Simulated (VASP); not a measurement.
# CaF2 (Fm-3m) in VASP: a series of runs, part 2 of 2

VASP 6.6.1. Earlier steps stand in the parts before.

## Step 3: Band structure, PBE0

POSCAR reads:

```
CaF2                                    
1.0
    0.0000000000      2.7564989548      2.7564989548
    2.7564989548      0.0000000000      2.7564989548
    2.7564989548      2.7564989548      0.0000000000
  Ca              F             
     1     2
Direct
     0.0000000000000000    0.0000000000000000    0.0000000000000000
     0.7500000000000000    0.7500000000000000    0.7500000000000000
     0.2500000000000000    0.2500000000000000    0.2500000000000000
```

INCAR.step1 reads:

```
SYSTEM = CaF2
  ALGO = Normal
  EDIFF = 1E-5
  ENCUT = 450
  GGA = PE
  ISIF = 2
  ISMEAR = 0
  KPAR = 2
  LASPH = .True.
  LCHARG = .False.
  LREAL = .False.
  LWAVE = .True.
  NELM = 120
  PREC = Accurate
  SIGMA = 0.02
```

INCAR.step2 reads:

```
SYSTEM = CaF2
  AEXX = 0.25
  ALGO = Normal
  EDIFF = 1E-6
  ENCUT = 450
  GGA = PE
  HFRCUT = -1
  ISIF = 2
  ISMEAR = 0
  ISTART = 1
  KPAR = 2
  LASPH = .True.
  LCHARG = .False.
  LHFCALC = .True.
  LREAL = .False.
  LWAVE = .False.
  NELM = 120
  PREC = Accurate
  PRECFOCK = Fast
  SIGMA = 0.02
```

KPOINTS reads:

```
k-points
0
Gamma
  8 8 8
  0 0 0
```

KPOINTS_OPT reads:

```
path GXWKGLUWLK,UX
12
line-mode
reciprocal
 0.0000000000  0.0000000000  0.0000000000  G
 0.5000000000  0.0000000000  0.5000000000  X

 0.5000000000  0.0000000000  0.5000000000  X
 0.5000000000  0.2500000000  0.7500000000  W

 0.5000000000  0.2500000000  0.7500000000  W
 0.3750000000  0.3750000000  0.7500000000  K

 0.3750000000  0.3750000000  0.7500000000  K
 0.0000000000  0.0000000000  0.0000000000  G

 0.0000000000  0.0000000000  0.0000000000  G
 0.5000000000  0.5000000000  0.5000000000  L

 0.5000000000  0.5000000000  0.5000000000  L
 0.6250000000  0.2500000000  0.6250000000  U

 0.6250000000  0.2500000000  0.6250000000  U
 0.5000000000  0.2500000000  0.7500000000  W

 0.5000000000  0.2500000000  0.7500000000  W
 0.5000000000  0.5000000000  0.5000000000  L

 0.5000000000  0.5000000000  0.5000000000  L
 0.3750000000  0.3750000000  0.7500000000  K

 0.6250000000  0.2500000000  0.6250000000  U
 0.5000000000  0.0000000000  0.5000000000  X
```

Potentials or basis: VASP PAW PBE potentials, release 64 (Ca_sv, F).

Started as:

```
$ cat potpaw_PBE.64/Ca_sv/POTCAR potpaw_PBE.64/F/POTCAR > POTCAR
$ cp INCAR.step1 INCAR
$ mpirun -np 2 vasp_std > vasp.out
$ cp INCAR.step2 INCAR
$ mpirun -np 2 vasp_std > vasp.out
```

OUTCAR:

```text
SYSTEM = CaF2
   AEXX = 0.25
   EDIFF = 1E-6
   ENCUT = 450
   GGA = PE
   ISIF = 2
   ISMEAR = 0
   ISTART = 1
   LASPH = .True.
   LHFCALC = .True.
   LREAL = .False.
   NELM = 120
   PREC = Accurate
   PRECFOCK = Fast

 ion  position               nearest neighbor table
   1  0.000  0.000  0.000-   2 2.39   3 2.39   2 2.39   2 2.39   2 2.39   3 2.39   3 2.39   3 2.39

   2  0.750  0.750  0.750-   1 2.39   1 2.39   1 2.39   1 2.39
   3  0.250  0.250  0.250-   1 2.39   1 2.39   1 2.39   1 2.39

  LATTYP: Found a face centered cubic cell.
 ALAT       =     5.5129979096

  Lattice vectors:

 A1 = (   0.0000000000,   2.7564989548,   2.7564989548)
 A2 = (   2.7564989548,   0.0000000000,   2.7564989548)
 A3 = (   2.7564989548,   2.7564989548,   0.0000000000)

Analysis of symmetry for initial positions (statically):
=====================================================================
 Subroutine PRICEL returns:
 Original cell was already a primitive cell.

 Routine SETGRP: Setting up the symmetry group for a
 face centered cubic supercell.
[... 171 lines left out ...]
  ext. energy  EPLUGINS =         0.00000000
  ---------------------------------------------------
  free energy    TOTEN  =       -21.32162886 eV

  energy without entropy =      -21.32162886  energy(sigma->0) =      -21.32162886

 E-fermi :  -3.0232     XC(G=0):  -7.4115

 val. band max:       -3.1342249773   @ k =   0.5000   0.5000   0.0000
 cond. band min:       6.8021907065   @ k =   0.0000   0.0000   0.0000
 fundamental gap:      9.9364156838
 Fermi energy:        -3.0232091384

 k-point     1 :       0.0000    0.0000    0.0000
  band No.  band energies     occupation
      1     -41.3283      2.00000
      2     -24.6067      2.00000
      3     -23.8405      2.00000
      4     -20.7883      2.00000
      5     -20.7883      2.00000
      6     -20.7883      2.00000
[... 433 lines left out ...]
      3     -24.3920      2.00000
      4     -20.8558      2.00000
      5     -20.6743      2.00000
      6     -20.4673      2.00000
[... 8 lines left out ...]
     15      10.0207      0.00000
     16      10.4738      0.00000

 [... further k-points ...]
[... 5 lines left out ...]
  --------------------------------------------------------------------------------------
  -------------------------------------------------------------------------------------
  Total       -0.9429093     -0.9429093     -0.9429093     -0.0000000     -0.0000000      0.0000000
  in kB      -36.0642597    -36.0642597    -36.0642597     -0.0000000     -0.0000000      0.0000000
  external PRESSURE =     -36.0642597 kB  Pullay stress =       0.0000000 kB

 VOLUME and BASIS-vectors are now :
 -----------------------------------------------------------------------------
  energy-cutoff  :      450.00
  volume of cell :       41.89
      direct lattice vectors                 reciprocal lattice vectors
     0.000000000  2.756498955  2.756498955    -0.181389512  0.181389512  0.181389512
     2.756498955  0.000000000  2.756498955     0.181389512 -0.181389512  0.181389512
     2.756498955  2.756498955  0.000000000     0.181389512  0.181389512 -0.181389512

 POSITION                                       TOTAL-FORCE (eV/Angst)
 -----------------------------------------------------------------------------------
      0.00000      0.00000      0.00000         0.000000      0.000000      0.000000
      4.13475      4.13475      4.13475         0.000000      0.000000      0.000000
      1.37825      1.37825      1.37825        -0.000000     -0.000000     -0.000000
 -----------------------------------------------------------------------------------
    total drift:                               -0.000000     -0.000000     -0.000000

  FREE ENERGIE OF THE ION-ELECTRON SYSTEM (eV)
  ---------------------------------------------------
  free  energy   TOTEN  =       -21.3216288635 eV

  energy  without entropy=      -21.3216288635  energy(sigma->0) =      -21.32162886
```

OSZICAR.step1:

```text
N       E                     dE             d eps       ncg     rms          rms(c)
DAV:   1     0.206033209509E+03    0.20603E+03   -0.13129E+04   928   0.138E+03
DAV:   2    -0.101980172375E+02   -0.21623E+03   -0.21083E+03  1192   0.369E+02
DAV:   3    -0.183330307938E+02   -0.81350E+01   -0.81291E+01  1096   0.826E+01
DAV:   4    -0.186423617649E+02   -0.30933E+00   -0.30924E+00  1528   0.120E+01
DAV:   5    -0.186444821644E+02   -0.21204E-02   -0.21204E-02  1088   0.106E+00    0.795E+00
DAV:   6    -0.173220837123E+02    0.13224E+01   -0.71575E+00   984   0.186E+01    0.314E+00
DAV:   7    -0.173269214157E+02   -0.48377E-02   -0.18775E-01  1248   0.382E+00    0.168E+00
DAV:   8    -0.173445273001E+02   -0.17606E-01   -0.33768E-02  1192   0.224E+00    0.193E-01
DAV:   9    -0.173489671702E+02   -0.44399E-02   -0.82347E-03  1200   0.709E-01    0.137E-01
DAV:  10    -0.173498714808E+02   -0.90431E-03   -0.14373E-03  1136   0.285E-01    0.313E-02
DAV:  11    -0.173498826163E+02   -0.11135E-04   -0.99153E-05  1256   0.881E-02    0.158E-02
DAV:  12    -0.173498886858E+02   -0.60695E-05   -0.20083E-05   912   0.447E-02
   1 F= -.17349889E+02 E0= -.17349889E+02  d E =-.407850E-15
```

Run time: 2.1 h. Hardware: 2 MPI ranks of Intel Xeon Platinum 8375C at 2.90GHz (Ice Lake), shared host; peak memory 0.3 GiB.

What came out:

```yaml
Free_energy: -21.3216 eV
Band_gap_on_the_k_mesh: 9.94 eV, indirect (least direct gap 10.20 eV)
Band_gap_along_the_path: 9.94 eV, indirect (least direct gap 10.20 eV)
```

Levels at the corners of the path, in eV from the valence-band top:
| point | band 9 | band 10 | band 11 | band 12 | band 13 | band 14 | band 15 | band 16 |
| --- | --- | --- | --- | --- | --- | --- | --- | --- |
| Γ | -2.12 | -0.26 | -0.26 | -0.26 | 9.94 | 12.50 | 12.50 | 14.67 |
| X | -1.70 | -0.35 | -0.35 | 0.00 | 11.16 | 12.83 | 13.53 | 14.33 |
| X | -1.70 | -0.35 | -0.35 | 0.00 | 11.16 | 12.83 | 13.53 | 14.33 |
| W | -1.07 | -1.07 | -0.27 | -0.09 | 11.51 | 13.13 | 13.25 | 13.25 |
| W | -1.07 | -1.07 | -0.27 | -0.09 | 11.51 | 13.13 | 13.25 | 13.25 |
| K | -1.55 | -0.64 | -0.45 | -0.09 | 11.44 | 13.01 | 13.20 | 13.73 |
| K | -1.55 | -0.64 | -0.45 | -0.09 | 11.44 | 13.01 | 13.20 | 13.69 |
| Γ | -2.12 | -0.26 | -0.26 | -0.26 | 9.94 | 12.50 | 12.50 | 14.67 |
| Γ | -2.12 | -0.26 | -0.26 | -0.26 | 9.94 | 12.50 | 12.50 | 14.67 |
| L | -1.32 | -1.25 | -0.87 | -0.87 | 12.71 | 12.71 | 13.02 | 13.44 |
| L | -1.32 | -1.25 | -0.87 | -0.87 | 12.71 | 12.71 | 13.02 | 13.44 |
| U | -1.55 | -0.64 | -0.45 | -0.09 | 11.44 | 13.01 | 13.20 | 13.70 |
| U | -1.55 | -0.64 | -0.45 | -0.09 | 11.44 | 13.01 | 13.20 | 13.69 |
| W | -1.07 | -1.07 | -0.27 | -0.09 | 11.51 | 13.13 | 13.25 | 13.25 |
| W | -1.07 | -1.07 | -0.27 | -0.09 | 11.51 | 13.13 | 13.25 | 13.25 |
| L | -1.32 | -1.25 | -0.87 | -0.87 | 12.71 | 12.71 | 13.02 | 13.44 |
| L | -1.32 | -1.25 | -0.87 | -0.87 | 12.71 | 12.71 | 13.02 | 13.44 |
| K | -1.55 | -0.64 | -0.45 | -0.09 | 11.44 | 13.01 | 13.20 | 13.70 |
| U | -1.55 | -0.64 | -0.45 | -0.09 | 11.44 | 13.01 | 13.20 | 13.78 |
| X | -1.70 | -0.35 | -0.35 | 0.00 | 11.16 | 12.83 | 13.53 | 14.33 |

Caveat: the cutoff is under 1.25 times the usual one of these potentials, so pressure, stress and relaxed cells hold a basis-set (Pulay) error; the PAW data sets were made with another functional, which shifts forces and pressure a little.

## Step 4: Band structure, PBE

INCAR reads:

```
SYSTEM = CaF2
  ALGO = Fast
  EDIFF = 1E-6
  ENCUT = 300
  GGA = PE
  ISIF = 2
  ISMEAR = 0
  KPAR = 2
  LASPH = .True.
  LCHARG = .False.
  LREAL = .False.
  LWAVE = .False.
  NELM = 120
  PREC = Accurate
  SIGMA = 0.02
```

KPOINTS reads:

```
k-points
0
Gamma
  10 10 10
  0 0 0
```

POSCAR is that of step 3.

Edit KPOINTS_OPT of step 3 so:

```diff
@@ -1,3 +1,3 @@
 path GXWKGLUWLK,UX
-12
+20
 line-mode
```

Started as:

```
$ cat potpaw_PBE.64/Ca_sv/POTCAR potpaw_PBE.64/F/POTCAR > POTCAR
$ mpirun -np 2 vasp_std > vasp.out
```

Wall time 16 s (2 MPI ranks of Intel Xeon Platinum 8375C at 2.90GHz (Ice Lake), shared host); peak memory 0.14 GiB.

The run converged, but a check on its numbers failed (symmetry, net force, bounds or a known fault of this set-up), so they aren't taken as properties of the crystal.

Caveat: the cutoff lies under the usual one of these potentials, so the numbers hold a large basis-set error; the pressure on the cell as given is tens of GPa.

## Step 5: Band structure, PBE

Edit INCAR of step 4 so:

```diff
@@ -3,3 +3,3 @@
   EDIFF = 1E-6
-  ENCUT = 300
+  ENCUT = 600
   GGA = PE
```

KPOINTS is that of step 4.

POSCAR is that of step 4.

KPOINTS_OPT is that of step 4.

Started as:

```
$ cat potpaw_PBE.64/Ca_sv/POTCAR potpaw_PBE.64/F/POTCAR > POTCAR
$ mpirun -np 2 vasp_std > vasp.out
```

It took 46 s on 2 MPI ranks of Intel Xeon Platinum 8375C at 2.90GHz (Ice Lake), shared host; peak memory 0.21 GiB.

It converged, with:

```
Free energy             : -17.3449 eV
Pressure                : 0.0 GPa
Band gap on the k mesh  : 7.12 eV, indirect (least direct gap 7.37 eV)
Band gap along the path : 7.12 eV, indirect (least direct gap 7.37 eV)
```

Levels at the corners of the path, in eV from the valence-band top:
```tsv
point	band 8	band 9	band 10	band 11	band 12	band 13	band 14	band 15	band 16
Γ	-2.02	-2.02	-0.25	-0.25	-0.25	7.12	9.06	9.06	11.01
X	-1.61	-1.61	-0.35	-0.35	0.00	8.04	9.36	9.93	10.68
X	-1.61	-1.61	-0.35	-0.35	0.00	8.04	9.36	9.93	10.68
W	-2.07	-1.01	-1.01	-0.27	-0.09	8.35	9.61	9.76	9.76
W	-2.07	-1.01	-1.01	-0.27	-0.09	8.35	9.61	9.76	9.76
K	-1.68	-1.46	-0.62	-0.43	-0.09	8.29	9.54	9.67	10.16
K	-1.68	-1.46	-0.62	-0.43	-0.09	8.29	9.54	9.67	10.16
Γ	-2.02	-2.02	-0.25	-0.25	-0.25	7.12	9.06	9.06	11.01
Γ	-2.02	-2.02	-0.25	-0.25	-0.25	7.12	9.06	9.06	11.01
L	-1.45	-1.26	-1.20	-0.82	-0.82	9.26	9.26	9.57	10.59
L	-1.45	-1.26	-1.20	-0.82	-0.82	9.26	9.26	9.57	10.59
U	-1.68	-1.46	-0.62	-0.43	-0.09	8.29	9.54	9.67	10.16
U	-1.68	-1.46	-0.62	-0.43	-0.09	8.29	9.54	9.67	10.16
W	-2.07	-1.01	-1.01	-0.27	-0.09	8.35	9.61	9.76	9.76
W	-2.07	-1.01	-1.01	-0.27	-0.09	8.35	9.61	9.76	9.76
L	-1.45	-1.26	-1.20	-0.82	-0.82	9.26	9.26	9.57	10.59
L	-1.45	-1.26	-1.20	-0.82	-0.82	9.26	9.26	9.57	10.59
K	-1.68	-1.46	-0.62	-0.43	-0.09	8.29	9.54	9.67	10.16
U	-1.68	-1.46	-0.62	-0.43	-0.09	8.29	9.54	9.67	10.16
X	-1.61	-1.61	-0.35	-0.35	0.00	8.04	9.36	9.93	10.68
```

## Step 6: The runs side by side

| level | k mesh | cutoff (eV) | grid for exact exchange (PRECFOCK) | screening parameter | further INCAR settings | exchange at q = 0 | gap on the mesh (eV) |
| --- | --- | --- | --- | --- | --- | --- | --- |
| HSE06 | 8 × 8 × 8 | 450 | Fast | 0.2 1/A | ALGO = Normal; EDIFF = 1e-06 | - | 9.20 |
| PBE0 | 8 × 8 × 8 | 450 | Fast | - | ALGO = Normal; EDIFF = 1e-06 | truncated | 9.94 |
| PBE | 10 × 10 × 10 | 600 | - | - | ALGO = Fast; EDIFF = 1e-06 | - | 7.12 |

Alike in all rows: task band structure; potentials or basis VASP PAW PBE potentials, release 64 (Ca_sv, F); no spin polarisation; cell as given; smearing gaussian 0.02 eV.

On the cell as given the gap runs from 7.12 eV (PBE) to 9.94 eV (PBE0); the meshes differ, which moves gaps too.

Caveats: the cutoff is under 1.25 times the usual one of these potentials, so pressure, stress and relaxed cells hold a basis-set (Pulay) error (some runs); the PAW data sets were made with another functional, which shifts forces and pressure a little (some runs).

Total energies depend on the potentials used, so only differences within one code and one set of settings carry meaning.
